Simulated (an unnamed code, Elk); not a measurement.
## RbCl: computed DOS

```yaml
crystal:
  lattice:
    - [0.00000, 3.27400, 3.27400]
    - [3.27400, 0.00000, 3.27400]
    - [3.27400, 3.27400, 0.00000]
  atoms:
    - { symbol: Rb, position: [0.00000, 0.00000, 0.00000] }
    - { symbol: Cl, position: [0.50000, 0.50000, 0.50000] }
```

The conventional cell has a = 6.548 Å, b = 6.548 Å, c = 6.548 Å, α = 90.00°, β = 90.00°, γ = 90.00°. Rb (atom 1) is surrounded by 6 Cl at 3.27 Å. Cl (atom 2) has 6 Rb at 3.27 Å as nearest neighbours.

The cell is COD entry 8103714, as deposited and not checked against the literature; nothing was relaxed. It differs from other determinations.

Computed with DFT, PBE, all-electron APW+lo, Dirac cores, scalar-relativistic bands in Elk 11.2.3 with local patches.

Settings: a Γ-centred 6×6×6 k mesh, Fermi–Dirac smearing of 0.0272 eV, R·Kmax = 8 on the mean sphere radius, lmax = 10, no spin polarisation; local orbitals for empty d or f shells were added to the species files; the unnamed code's LAPW agrees with Elk's plain run of this crystal within 0.15 eV in the gap (where the two part, Elk's levels and gaps are left out).

Q: Which of the resolved shells contributes most in the top eV of the valence band?

A: Cl p, with 66 % of all states there; Rb p follows with 2 %.

Q: Tabulate the density of states.

A: States per eV and cell, averaged over 0.6 eV, from -8.4 to 5.8 eV, with energies (bin centres) from the valence-band top; empty bins are left out. The partial columns, the largest 3 alone, are parts inside the muffin-tin spheres by angular momentum, or the part between the spheres (interstitial), summed over atoms of an element.
```csv
E (eV),total,Rb p,Cl p,interstitial
-8.2,5.37,4.73,0.02,0.59
-7.7,5.01,4.41,0.01,0.53
-0.7,3.39,0.04,2.16,1.14
-0.1,6.98,0.13,4.69,2.10
0.4,0.01,0.00,0.00,0.00
5.1,0.00,0.00,0.00,0.00
5.6,0.10,0.00,0.00,0.08
```

Wall-clock times with 2 atoms in the input: unnamed code, 13 s on one thread of Intel Xeon Platinum 8259CL (Skylake/Cascade Lake). The hosts were shared, and the unnamed code was a development build.
